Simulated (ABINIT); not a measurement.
The system is SiO2.

```
CELL_PARAMETERS angstrom
4.23317 0.00000 0.00000
0.00000 4.23317 0.00000
0.00000 0.00000 2.69349
ATOMIC_POSITIONS crystal
Si 0.00000 0.00000 0.00000
Si 0.50000 0.50000 0.50000
O 0.80684 0.19316 0.50000
O 0.30684 0.30684 0.00000
O 0.19316 0.80684 0.50000
O 0.69316 0.69316 0.00000
```

The cell comes from a database or a generator and needn't be the stable form of this composition.

- Program: ABINIT 10.8.3 (patched build)
- Task: relaxation of cell and atoms
- Functional: LDA
- Potentials or basis: JTH PAW LDA v2.0
- Cutoff: 626 eV
- k mesh: 6 × 6 × 10
- Occupations: fermi-dirac, width 0.05 eV
- Spin: no spin polarisation

At the start: pressure -15.5 GPa; volume 8.04 Å³/atom.

Question: How do energy, volume and symmetry change on relaxing?

Answer: Over 6 steps the energy falls by 21.0 meV/atom and the volume is 7.62 Å³/atom (-5.3 %); space group P4_2/mnm (No. 136, to 0.05 Å).

The path:
```csv
step,energy change (eV),largest force (eV/Å),pressure (GPa),volume (Å³)
1,0.0000,0.1729,-15.45,48.27
2,-0.1192,0.2049,-0.99,46.02
3,-0.1235,0.1178,0.15,45.69
4,-0.1253,0.0153,0.07,45.73
5,-0.1260,0.0196,0.02,45.72
6,-0.1262,0.0051,0.02,45.70
```

Final structure:
```xyz
6
Lattice="4.1473 0.0000 0.0000 0.0000 4.1473 0.0000 0.0000 0.0000 2.6572" Properties=species:S:1:pos:R:3 pbc="T T T"
Si    0.0000    0.0000    0.0000
Si    2.0736    2.0736    1.3286
O     3.3410    0.8062    1.3286
O     1.2674    1.2674    0.0000
O     0.8062    3.3410    1.3286
O     2.8799    2.8799    0.0000
```

Caveat: the atomic spheres overlap.

The LDA cell relaxation behind this (6 atoms in its input) took 3.1 min of wall time on one thread of AMD EPYC 9R45 (Zen 5). The command was `abinit run.abi > log 2>&1`. The host was shared with other jobs, which can slow a run.
